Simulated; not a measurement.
The system is Ga.

```
Ga
1.0
     1.38300   -4.02650    0.00000
     1.38300    4.02650    0.00000
    -0.11745    0.00000    3.32993
Ga
2
Direct
  0.13100 0.86900 0.75000
  0.86900 0.13100 0.25000
```

This isn't the form of Ga at room conditions, which is orthorhombic.

- Program: an electronic-structure code
- Task: relaxation of cell and atoms
- Functional: BLYP
- Potentials or basis: all-electron LAPW, scalar-relativistic
- Basis error allowed: 0.001 eV/atom
- k mesh: 10 × 10 × 8
- Occupations: fermi-dirac, width 0.05 eV
- Spin: no spin polarisation

At the start: volume 18.54 Å³/atom.

Task: How do energy, volume and symmetry change on relaxing?

Result: Over 12 steps the energy falls by 67.5 meV/atom and the volume is 21.80 Å³/atom (+17.5 %); space group Cmcm (No. 63, to 0.05 Å).

Step by step:
```
step  energy change (eV)  largest force (eV/Å)  volume (Å³)
   1              0.0000                0.1612        37.09
   2             -0.1163                0.0920        41.75
   3             -0.1273                0.0272        43.11
   4             -0.1302                0.0740        44.11
   5             -0.1319                0.0118        43.86
   6             -0.1324                0.0090        43.75
   7             -0.1332                0.0363        43.40
   8             -0.1334                0.0312        42.93
   9             -0.1345                0.0368        43.55
  10             -0.1349                0.0056        43.66
  11             -0.1349                0.0002        43.59
  12             -0.1350                0.0004        43.59
```

Final structure:
```
CELL_PARAMETERS angstrom
1.53031 -4.21734 0.02791
1.53031 4.21734 0.02791
-0.06276 0.00000 3.37613
ATOMIC_POSITIONS crystal
Ga 0.13605 0.86395 0.75000
Ga 0.86395 0.13605 0.25000
```

Caveat: the volume moved by over 15 %.

Time and hardware: a run of the BLYP cell relaxation behind this (2 atoms in its input) took 6.7 min of wall time on one thread of Arm Neoverse V2, with a peak memory of 0.63 GiB. Launch command: `dft run input.yaml --threads 1 --pin off --max-ram 3072MiB --backend cpu --events-out ev --progress --plain --runs-dir out`. The host was shared, so the time is rough. The program was a development build.
